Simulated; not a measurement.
# Li3Bi: where the heat goes in a short trajectory

Level of theory: DFT PBE, scalar-relativistic, plane waves, PAW. The runs took a 420 eV cutoff, a shifted (0.5, 0.5, 0.5 steps) 2×2×2 mesh and Fermi–Dirac smearing (0.16 eV). The mesh is coarse. Spin–orbit coupling is left out, which can shift energies with elements as heavy as these. No spin polarisation.

16 atoms start on the lattice sites below (V = 317.5 Å³, 1.06 times the source cell's; static pressure -1.18 GPa, largest force component 0.00 eV/Å) with velocities drawn for 1800 K; constant energy, at which the real crystal may have melted, fixed cell, 86 steps of 3 fs.

```yaml
crystal:
  lattice:
    - [6.82222, 0.00000, 0.00000]
    - [0.00000, -6.82222, 0.00000]
    - [0.00000, 0.00000, -6.82222]
  atoms:
    - { symbol: Li, position: [0.75000, 0.75000, 0.75000] }
    - { symbol: Li, position: [0.25000, 0.25000, 0.75000] }
    - { symbol: Li, position: [0.25000, 0.75000, 0.25000] }
    - { symbol: Li, position: [0.75000, 0.25000, 0.25000] }
    - { symbol: Li, position: [0.50000, 0.00000, 0.00000] }
    - { symbol: Li, position: [0.00000, 0.50000, 0.00000] }
    - { symbol: Li, position: [0.00000, 0.00000, 0.50000] }
    - { symbol: Li, position: [0.50000, 0.50000, 0.50000] }
    - { symbol: Li, position: [0.25000, 0.25000, 0.25000] }
    - { symbol: Li, position: [0.75000, 0.75000, 0.25000] }
    - { symbol: Li, position: [0.75000, 0.25000, 0.75000] }
    - { symbol: Li, position: [0.25000, 0.75000, 0.75000] }
    - { symbol: Bi, position: [0.00000, 0.50000, 0.50000] }
    - { symbol: Bi, position: [0.50000, 0.00000, 0.50000] }
    - { symbol: Bi, position: [0.50000, 0.50000, 0.00000] }
    - { symbol: Bi, position: [0.00000, 0.00000, 0.00000] }
```

| t (fs) | T (K) | kinetic energy (meV/atom) | potential energy over the first frame (meV/atom) | P with the kinetic part (GPa) |
| --- | --- | --- | --- | --- |
| 0.0 | 1800 | 218.1 | 0.0 | 0.07 |
| 18.0 | 1200 | 145.5 | 73.0 | 1.28 |
| 36.0 | 752 | 91.1 | 127.4 | 2.42 |
| 54.0 | 846 | 102.5 | 115.9 | 2.38 |
| 72.0 | 897 | 108.7 | 109.6 | 2.06 |
| 90.0 | 738 | 89.4 | 129.1 | 1.60 |
| 108.0 | 827 | 100.2 | 118.3 | 1.16 |
| 126.0 | 1002 | 121.4 | 96.8 | 1.02 |
| 144.0 | 596 | 72.2 | 146.1 | 1.98 |
| 162.0 | 695 | 84.2 | 134.1 | 2.20 |
| 180.0 | 992 | 120.2 | 98.0 | 1.68 |
| 198.0 | 683 | 82.8 | 135.8 | 2.13 |
| 216.0 | 1015 | 123.0 | 95.3 | 1.88 |
| 234.0 | 1035 | 125.4 | 92.9 | 1.77 |
| 252.0 | 911 | 110.4 | 108.1 | 1.69 |

T counts 3N − 3 degrees of freedom. Means over every step of the second half, not only the rows shown: T = 854 K, kinetic energy 103.5 meV/atom, potential energy 114.9 meV/atom, P = 1.86 GPa.

Q: Does the potential energy follow equipartition for harmonic vibrations?

A: In a harmonic crystal each vibration holds as much potential as kinetic energy on average, here 103.5 meV/atom. The run has 114.9, a ratio of 1.11. That is near one, as for a crystal vibrating about its sites. At constant energy a start from the lattice sites hands about half of the kinetic energy to the potential, so T should settle near 900 K. The time step adds a little: a Verlet scheme lowers a mode's mean kinetic energy against its potential energy by the factor 1 − (ωΔt)²/4. So short a run gives a rough mean. Electronic entropy is part of the potential energy at this smearing.

Q: Split the rise of pressure into the kinetic part and the rest. Can a thermal Grüneisen parameter be estimated?

A: The program counts the kinetic part as N k_B T/V = 0.59 GPa. The pressure lies 3.04 GPa over the static one in all, so the forces add 2.45 GPa. For a harmonic mode with ω ∝ V^(−γ) and an amplitude that scales with the cell, the forces add (2γ − 2/3)U/V, which needs no equipartition; when U equals the kinetic energy K, this and the kinetic part 2K/(3V) sum to the Mie–Grüneisen γE_th/V. With U = N × 114.9 meV, γ = 1/3 + V ΔP_forces/(2U) = 1.65, for harmonic vibrations a mean over the modes weighted by their potential energy, for uniform scaling of the cell (in a layered or otherwise anisotropic crystal this differs from γ under hydrostatic pressure). Most solids fall between 1 and 3, and tetrahedral, framework and layered ones often lower; anharmonic motion and pressure swings in a cell of 16 atoms make this value uncertain by tenths or more.

Wall-clock times with 16 atoms in the input: PBE single point, 1.2 s; PBE dynamics run, 1.7 min. They ran on 4 threads (processor not recorded). Launch command: `dft run input.yaml --threads 4 --pin off --max-ram 5120MiB --backend cpu --events-out ev --progress --plain --runs-dir out`. This isn't a like-for-like benchmark. The program was a development build.
